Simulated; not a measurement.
GdMg: levels along high-symmetry lines

```
CELL_PARAMETERS angstrom
3.82400 0.00000 0.00000
0.00000 3.82400 0.00000
0.00000 0.00000 3.82400
ATOMIC_POSITIONS crystal
Gd 0.00000 0.00000 0.00000
Mg 0.50000 0.50000 0.50000
```

Atom numbers follow the list: Gd1, Mg2.

The cell is COD entry 1522527, as deposited and not checked against the literature; nothing was relaxed.

Where the f shell is localised, expect the real compound to differ from this run without U.

Other magnetic orders may lie lower; this is the state that the run reached.

Spin–orbit coupling is left out, though it moves levels of the heavy atoms by tenths of an eV or more.

Level of theory: DFT, PBE, all-electron LAPW, scalar-relativistic.

The runs use a Γ-centred 11×11×11 k mesh, Fermi–Dirac smearing of 0.05 eV, basis error target 0.25 meV/atom, spin-polarised from start moments Gd1 7 μB, ending with a cell moment of 7.58 μB.

Points in fractions of the reciprocal vectors of this cell: Γ (0, 0, 0), X (0, 0.5, 0), M (0.5, 0.5, 0), R (0.5, 0.5, 0.5). The path joins them by straight lines in the order Γ–X–M–Γ–R–X–R–M; legs that retrace an earlier one aren't tabulated. Energies are in eV from the Fermi level.

Problem. Metal or insulator at this level of theory?

Solution. No gap opens: metallic or semimetallic.

Problem. Tabulate bands 21 to 25 of the spin-up channel, counted from the lowest band of the run, along the path.

Solution. 
```
k (1/Å)  point  band 21  band 22  band 23  band 24  band 25
   0.00      Γ    -4.70    -0.73    -0.73     3.40     3.40
   0.21           -4.70    -0.71    -0.64     2.79     2.79
   0.41           -4.69    -0.95    -0.40     1.99     1.99
   0.62           -4.10    -1.80    -0.11     1.45     1.45
   0.82      X    -3.22    -2.72     0.02     1.26     1.26
   1.03           -2.98    -2.73     0.14     0.97     1.33
   1.23           -2.75    -2.34     0.40     0.46     1.53
   1.44           -2.79    -1.47     0.13     0.37     1.75
   1.64      M    -2.82    -0.84     0.03     0.03     1.85
   1.93           -3.01    -1.46    -0.07     0.67     1.85
   2.22           -4.27    -0.82    -0.34     0.97     2.04
   2.51           -4.70    -0.61    -0.60     2.16     2.66
   2.80      Γ    -4.70    -0.73    -0.73     3.40     3.40
   3.16           -4.70    -0.53    -0.53     1.88     2.50
   3.52           -3.63    -0.36    -0.36     0.69     1.46
   3.87           -2.19    -1.13    -1.13     1.62     2.28
   4.23      R    -1.54    -1.54    -1.54     1.85     3.50
   4.52           -1.97    -1.28    -1.27     1.94     2.33
   4.81           -2.50    -1.60    -0.51     1.08     1.39
   5.10           -2.75    -2.71     0.29     0.58     1.57
   5.39      X    -3.22    -2.72     0.02     1.26     1.26
   6.55      R    -1.54    -1.54    -1.54     1.85     3.50
   6.76           -1.82    -1.38    -1.38     2.17     2.40
   6.96           -2.31    -0.93    -0.93     0.59     2.82
   7.17           -2.69    -0.47    -0.33    -0.33     2.21
   7.37      M    -2.82    -0.84     0.03     0.03     1.85
```

Run time: the run behind this (2 atoms in its input) took 76 s (wall time) on one thread (processor not recorded). The command was `dft run input.yaml --threads 1 --pin off --max-ram 3072MiB --backend cpu --events-out ev --progress --plain --runs-dir out`. The program was a development build.
